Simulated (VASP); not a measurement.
Wanted: the native input for a VASP 6.6.1 run.

- Task: single point
- Functional: LDA
- Potentials or basis: VASP PAW LDA potentials, release 64 (Ni, H)
- Cutoff: 520 eV
- k mesh: 12 × 12 × 7
- Occupations: fermi-dirac, width 0.1 eV
- Spin: collinear spin, ferromagnetic start
- Starting moments: [1.0, 1.0, 0.0] μB
- Hubbard terms: Ni d U = 5.3 eV, J = 0.5 eV
- LDAUTYPE: 1
- Hund's J: 0.5
- Further INCAR settings: ALGO = Normal; EDIFF = 1e-06

The structure of Ni2H lies in POSCAR:

```
Ni2H
2.5156
    0.999984472730      0.000000000000      0.000000000000
   -0.499992236365      0.866011956790      0.000000000000
    0.000000000000      0.000000000000      1.663105224201
Ni H
2 1
Direct
   -0.0021320000      0.0033630000      0.7714650000
    0.6693990000      0.3283860000      0.2857510000
    0.3271370000      0.6613620000      0.0267310000
```

The cell comes from a database or a generator and needn't be the stable form of this composition.

The cell isn't the ideal one: atoms moved at random, drawn with an rms of 0.02 Å.

One way to write it, as run:

INCAR

```
SYSTEM = Ni2H
PREC = Accurate
ENCUT = 520
EDIFF = 1E-6
ISMEAR = -1
SIGMA = 0.1
LREAL = .FALSE.
LASPH = .TRUE.
NELM = 150
ALGO = Normal
ISIF = 2
LWAVE = .FALSE.
LCHARG = .FALSE.
ISPIN = 2
MAGMOM = 1 1 0
LORBIT = 11
LMAXMIX = 4
LDAU = .TRUE.
LDAUTYPE = 1
LDAUL = 2 -1
LDAUU = 5.3 0
LDAUJ = 0.5 0
LDAUPRINT = 1
```

KPOINTS

```
regular mesh
0
G
  12 12 7
  0 0 0
```

Potentials or basis: VASP PAW LDA potentials, release 64 (Ni, H).

Run with:

```bash
$ cat potpaw_LDA.64/Ni/POTCAR potpaw_LDA.64/H/POTCAR > POTCAR
$ mpirun -np 1 vasp_std > vasp.out
```

It gave:

| Quantity | Value |
| --- | --- |
| Pressure | -21.8 GPa |
| Largest force | 0.058 eV/Å |
| Band gap on the k mesh | none (metal or under the smearing width) |
| Net moment | 0.57 μB per cell |
| Site moments | Ni +0.28, +0.32; H -0.01 μB |
| Valence electrons inside the program's atomic spheres | Ni 9.57, 9.56; H 0.52 |

Caveat: the U is typed as a test and isn't derived for this compound.

Run time: 4.5 min on 1 thread of Intel(R) Xeon(R) 6975P-C (Granite Rapids) (shared host), peak memory 0.36 GiB.
